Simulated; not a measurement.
# MnSe (F-43m): majority and minority states

```xyz
2
Lattice="0.0000 2.9100 2.9100 2.9100 0.0000 2.9100 2.9100 2.9100 0.0000" Properties=species:S:1:pos:R:3 pbc="T T T"
Mn    0.0000    0.0000    0.0000
Se    1.4550    1.4550    1.4550
```

Geometry: a structure as deposited in COD; nothing is relaxed.

Settings: PBE, 11×11×11 k mesh, Fermi–Dirac smearing of 0.03 eV. LAPW is all-electron LAPW. Site moments are integrated in spheres about the atoms. Start moments (μB): Mn1 4.2.

Density of states, smoothed by a Gaussian of 0.15 eV:

```csv
E − E_F (eV),majority (states/eV/cell),minority (states/eV/cell)
-7.00,0.00,0.00
-6.60,0.00,0.00
-6.20,0.00,0.00
-5.80,0.13,0.00
-5.40,1.76,0.00
-5.00,0.84,0.21
-4.60,3.06,1.58
-4.20,1.75,0.58
-3.80,0.08,0.79
-3.40,3.47,1.30
-3.00,2.27,3.14
-2.60,1.08,0.08
-2.20,1.06,0.00
-1.80,1.20,0.00
-1.40,1.11,0.00
-1.00,1.01,0.00
-0.60,0.64,0.00
-0.20,0.32,0.14
0.20,0.09,1.22
0.60,0.00,2.90
1.00,0.00,2.81
1.40,0.02,2.00
1.80,0.04,2.23
2.20,0.08,0.94
2.60,0.28,0.36
3.00,0.55,0.11
3.40,0.66,0.13
3.80,0.57,0.29
4.20,0.49,0.52
```

What spin moment does the cell carry?

4.92 μB. Site moments (μB): Mn1 4.38, Se2 0.12.

Löwdin populations of d and f shells (filled inner shells left out):

```json
{"shell": "Mn1 3d", "up": "4.94", "down": "0.44"}
```

The runs typed with the search for lower states off end where their start leads. The magnetic state is the one that this cell and start allow. It needn't be the compound's measured order, which may need a larger cell or be absent.

The run behind this (2 atoms in its input) took 91 s (wall time) on one thread of Arm Neoverse V1, with a peak memory of 0.5 GiB. Launch command: `dft run input.yaml --threads 1 --pin off --max-ram 3072MiB --backend cpu --events-out ev --progress --plain --runs-dir out`. The host was shared, and the program was a development build.
